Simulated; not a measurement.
A plane-wave DFT run (scalar-relativistic PAW potentials unless the input names others): input and command.

```yaml
crystal:
  lattice:
    - [2.9449610366, -1.3650172676, 0.0]
    - [2.9449610366, 1.3650172676, 0.0]
    - [-2.6780631851, 0.0, 4.8764858983]
  atoms:
    - { symbol: Li, position: [0.0, 0.0, 0.5] }
    - { symbol: Cu, position: [0.0, 0.0, 0.0] }
    - { symbol: O, position: [0.4161032007, 0.4161032007, 0.7466590338] }
    - { symbol: O, position: [0.5838967993, 0.5838967993, 0.2533409662] }
basis:
  ecutwfc: 420
kpoints:
  mp_grid: { grid: [14, 14, 8] }
hamiltonian:
  xc: pbe
scf:
  occupations: { method: gaussian, width: 0.02 }
  max_iter: 50
output:
  forces: true
  eigenvalues: true
  stress: true
relax:
  adjacent_minimum: "off"
  f_tol: 0.01
  max_steps: 2
  cell: { stress_tol: 0.05 }
```

```bash
dft run input.yaml --threads 1 --pin off --max-ram 2560MiB --backend cpu --events-out ev --progress --plain --runs-dir out
```

Abridged log:
```
Basis set: ecut = 420 eV, 781 PW (Γ), exchange–correlation on 48×48×80 points (8 copies of the dense FFT grid, shifted against one another)
Bands: 21, of which v1, the nominal top of the filled ones, is band 17 counted from 1 (16 counted from 0)
Symmetry: 4 space group operations
k-points: 429 of 1568
SCF iter   1: F=—  HF=-7964.159016 eV  |F-HF|=—  |Δ(HF+E_count)|=         —  Δρ=9.25e-3  dr2=1.95e-2  ethr=1.77e-3  ⟨swp⟩=5.8  Hψ=37808  notcnv=0
SCF iter   2: F=—  HF=-7964.159594 eV  |F-HF|=—  |Δ(HF+E_count)|=   5.77e-4  Δρ=9.06e-3  dr2=1.85e-2  ethr=5.74e-5  ⟨swp⟩=2.0  Hψ=18685  notcnv=0
SCF iter   3: F=—  HF=-7964.156377 eV  |F-HF|=—  |Δ(HF+E_count)|=   3.22e-3  Δρ=3.71e-3  dr2=3.24e-3  ethr=5.44e-5  ⟨swp⟩=2.1  Hψ=14636  notcnv=0
SCF iter   4: F=—  HF=-7964.155846 eV  |F-HF|=—  |Δ(HF+E_count)|=   5.31e-4  Δρ=7.97e-4  dr2=1.61e-4  ethr=9.53e-6  ⟨swp⟩=2.1  Hψ=10332  notcnv=0
SCF iter   5: F=—  HF=-7964.155842 eV  |F-HF|=—  |Δ(HF+E_count)|=   4.34e-6  Δρ=2.67e-4  dr2=2.27e-5  ethr=4.75e-7  ⟨swp⟩=2.4  Hψ=13358  notcnv=0
SCF iter   6: F=—  HF=-7964.155826 eV  |F-HF|=—  |Δ(HF+E_count)|=   1.60e-5  Δρ=7.82e-5  dr2=2.04e-6  ethr=6.68e-8  ⟨swp⟩=2.0  Hψ=13604  notcnv=0
SCF iter   7: F=—  HF=-7964.155826 eV  |F-HF|=—  |Δ(HF+E_count)|=   4.73e-7  Δρ=5.47e-5  dr2=7.51e-7  ethr=6.01e-9  ⟨swp⟩=2.1  Hψ=13265  notcnv=0
SCF iter   8: F=—  HF=-7964.155826 eV  |F-HF|=—  |Δ(HF+E_count)|=   1.75e-7  Δρ=2.19e-5  dr2=1.16e-7  ethr=2.21e-9  ⟨swp⟩=1.0  Hψ=9010  notcnv=0
   ...
SCF iter   1: F=—  HF=-7964.155923 eV  |F-HF|=—  |Δ(HF+E_count)|=         —  Δρ=6.81e-4  dr2=3.85e-5  ethr=1.08e-7  ⟨swp⟩=2.1  Hψ=44671  notcnv=0
SCF iter   2: F=—  HF=-7964.155897 eV  |F-HF|=—  |Δ(HF+E_count)|=   2.60e-5  Δρ=3.30e-4  dr2=1.08e-5  ethr=1.08e-7  ⟨swp⟩=2.0  Hψ=14027  notcnv=0
SCF iter   3: F=—  HF=-7964.155900 eV  |F-HF|=—  |Δ(HF+E_count)|=   2.74e-6  Δρ=3.24e-4  dr2=2.61e-5  ethr=3.18e-8  ⟨swp⟩=2.0  Hψ=15762  notcnv=0  recentre
SCF iter   4: F=—  HF=-7964.155896 eV  |F-HF|=—  |Δ(HF+E_count)|=   3.67e-6  Δρ=5.39e-5  dr2=5.83e-7  ethr=3.18e-8  ⟨swp⟩=2.0  Hψ=13151  notcnv=0
SCF iter   5: F=—  HF=-7964.155893 eV  |F-HF|=—  |Δ(HF+E_count)|=   2.79e-6  Δρ=1.17e-5  dr2=3.66e-8  ethr=1.72e-9  ⟨swp⟩=2.2  Hψ=14210  notcnv=0
SCF iter   6: F=—  HF=-7964.155893 eV  |F-HF|=—  |Δ(HF+E_count)|=   1.34e-8  Δρ=5.11e-6  dr2=6.17e-9  ethr=1.08e-10  ⟨swp⟩=2.0  Hψ=13175  notcnv=0
SCF iter   7: F=—  HF=-7964.155893 eV  |F-HF|=—  |Δ(HF+E_count)|=   2.43e-9  Δρ=1.16e-6  dr2=2.88e-10  ethr=1.81e-11  ⟨swp⟩=2.0  Hψ=13214  notcnv=0
SCF iter   8: F=-7964.155893 eV  HF=-7964.155893 eV  |F-HF|=1.46e-11  |Δ(HF+E_count)|=  3.23e-10  Δρ=2.78e-7  dr2=2.57e-11  ethr=1.00e-12  ⟨swp⟩=3.0  Hψ=33900  notcnv=0
SCF 2 converged in 8 iterations: F = -7964.155893 eV  dr2 = 2.57e-11
relax step   2: F+E_penalty+E_count = -7964.15589321 eV  Δ(F+E_penalty+E_count) = -6.686e-5 eV  max|allowed force component| = 1.643e-2 eV/Å  Δτ_max = 0.0029 Å  P = -0.052 GPa  Ω = 39.221 Å³  energy of the carried Pulay correction = -5.779e-5 eV  (8 SCF iters, accepted)
Step failed. What follows is not a result of the run: it is the report of the last solve that finished, which converged after 8 SCF iterations.
Free energy (F): -7964.155893 eV
Harris-Foulkes:  -7964.155893 eV  (|F-HF|=1.46e-11)
Internal energy: -7964.155893 eV  (E = F + TS)
E sigma→0 (E₀):  -7964.155893 eV
Fermi energy:    7.144636 eV
--- Forces (eV/Å), atoms counted from 1 ---
  atom   1  Li     0.00000000     0.00000000     0.00000000
  atom   2  Cu     0.00000000     0.00000000     0.00000000
  atom   3  O     -0.01642765     0.00000000     0.01127747
  atom   4  O      0.01642765     0.00000000    -0.01127747
--- Stress (GPa, compression-positive) ---
       -0.628983       0.000000       0.028037
        0.000000      -0.732551       0.000000
        0.028037       0.000000      -0.717809
  P = ⅓ Tr σ = -0.6931 GPa (-6.931 kbar)
End of that report.
this run last wrote the structure of step 2 to <dir>
```

Question: What should be changed?

Answer: The fault is too few relaxation steps (relax.max_steps: 80 → 2, the first being the value of the sound run). Setting it back cures it. The log, from which this was withheld above, says: «Error: variable-cell relaxation did not converge after 2 steps: max|allowed force component| = 1.64e-2 eV/Å (threshold 1.0e-2), largest principal stress residual = 9.17e-2 GPa on the free part of the cell (threshold 5.0e-2). Raise `relax.max_steps` over both its present limit and 2, loosen the thresholds …» The run stopped without converging. A reference run from the same start on usual settings converged, and the end of its own relaxation has pressure 0.00 GPa, largest force 0.002 eV/Å, gap on the mesh 0.36 eV.

Time: 37 s on 1 thread of Arm Neoverse V2, on a shared host, peak memory 0.57 GiB.